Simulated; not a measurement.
GdPd (Cmcm); volume scaled by 0.66.

```
Gd Pd
1.0
     1.62639   -4.59273    0.00000
     1.62639    4.59273    0.00000
     0.00000    0.00000    3.95976
Gd Pd
2 2
Direct
  0.86000 0.14000 0.25000
  0.14000 0.86000 0.75000
  0.58500 0.41500 0.25000
  0.41500 0.58500 0.75000
```

The reference geometry is a structure as deposited in COD; nothing is relaxed.

Settings: PBE, 8×8×7 k mesh, Fermi–Dirac smearing of 0.05 eV. LAPW is all-electron LAPW. Site moments are integrated in spheres about the atoms. Start moments (μB): Gd1 7, Gd2 7.

Iteration by iteration:

```json
{"iteration": "1", "Harris–Foulkes energy less the last (meV)": "-7200.246", "density residual (eV)": "2.0e+01", "M (μB)": "14.0219", "∫|m| (μB)": "14.0266"}
{"iteration": "2", "Harris–Foulkes energy less the last (meV)": "-353.281", "density residual (eV)": "1.0e-01", "M (μB)": "14.1719", "∫|m| (μB)": "14.1721"}
{"iteration": "3", "Harris–Foulkes energy less the last (meV)": "-98.714", "density residual (eV)": "3.9e-01", "M (μB)": "14.1735", "∫|m| (μB)": "14.1738"}
{"iteration": "4", "Harris–Foulkes energy less the last (meV)": "-18.870", "density residual (eV)": "1.5e-01", "M (μB)": "14.1914", "∫|m| (μB)": "14.1917"}
{"iteration": "5", "Harris–Foulkes energy less the last (meV)": "-1.038", "density residual (eV)": "2.4e-02", "M (μB)": "14.2013", "∫|m| (μB)": "14.2016"}
{"iteration": "6", "Harris–Foulkes energy less the last (meV)": "0.074", "density residual (eV)": "1.6e-03", "M (μB)": "14.2063", "∫|m| (μB)": "14.2066"}
{"iteration": "7", "Harris–Foulkes energy less the last (meV)": "0.291", "density residual (eV)": "4.4e-04", "M (μB)": "14.2065", "∫|m| (μB)": "14.2068"}
{"iteration": "8", "Harris–Foulkes energy less the last (meV)": "0.048", "density residual (eV)": "4.9e-05", "M (μB)": "14.2078", "∫|m| (μB)": "14.2081"}
{"iteration": "9", "Harris–Foulkes energy less the last (meV)": "-0.002", "density residual (eV)": "1.7e-05", "M (μB)": "14.2093", "∫|m| (μB)": "14.2096"}
{"iteration": "10", "Harris–Foulkes energy less the last (meV)": "-0.003", "density residual (eV)": "4.1e-06", "M (μB)": "14.2098", "∫|m| (μB)": "14.2101"}
{"iteration": "11", "Harris–Foulkes energy less the last (meV)": "-0.001", "density residual (eV)": "6.8e-07", "M (μB)": "14.2099", "∫|m| (μB)": "14.2101"}
{"iteration": "12", "Harris–Foulkes energy less the last (meV)": "0.000", "density residual (eV)": "1.2e-07", "M (μB)": "14.2100", "∫|m| (μB)": "14.2103"}
{"iteration": "13", "Harris–Foulkes energy less the last (meV)": "0.000", "density residual (eV)": "1.3e-08", "M (μB)": "14.2101", "∫|m| (μB)": "14.2104"}
```

Site moments (μB): Gd1 6.92, Gd2 6.92, Pd3 0.04, Pd4 0.04. Cell moment 14.21 μB.

The program warned that a lower magnetic state may exist. Without U a semilocal functional puts the f levels too near the Fermi level, which can change moments and the order of magnetic states; site and cell moments are spin moments. Spin–orbit coupling is left out although heavy atoms are present. With open f shells a run can end in a state that isn't the lowest. The state reached may lie above the lowest one, so it isn't offered as the ground state. These are results for the start and cell typed. The real compound can order otherwise, in a larger cell, or not at all, since semilocal functionals without spin fluctuations often overstate magnetism; near a collapse of the moment, mesh and smearing move it by tens of per cent.

The run behind this (4 atoms in its input) took 1.8 min of wall time on 2 threads of Intel Xeon 6975P-C (Granite Rapids), with a peak memory of 2.1 GiB. Command: `dft run input.yaml --threads 2 --pin off --max-ram 6144MiB --backend cpu --events-out ev --progress --plain --runs-dir out`. The host was shared, and the program was a development build.
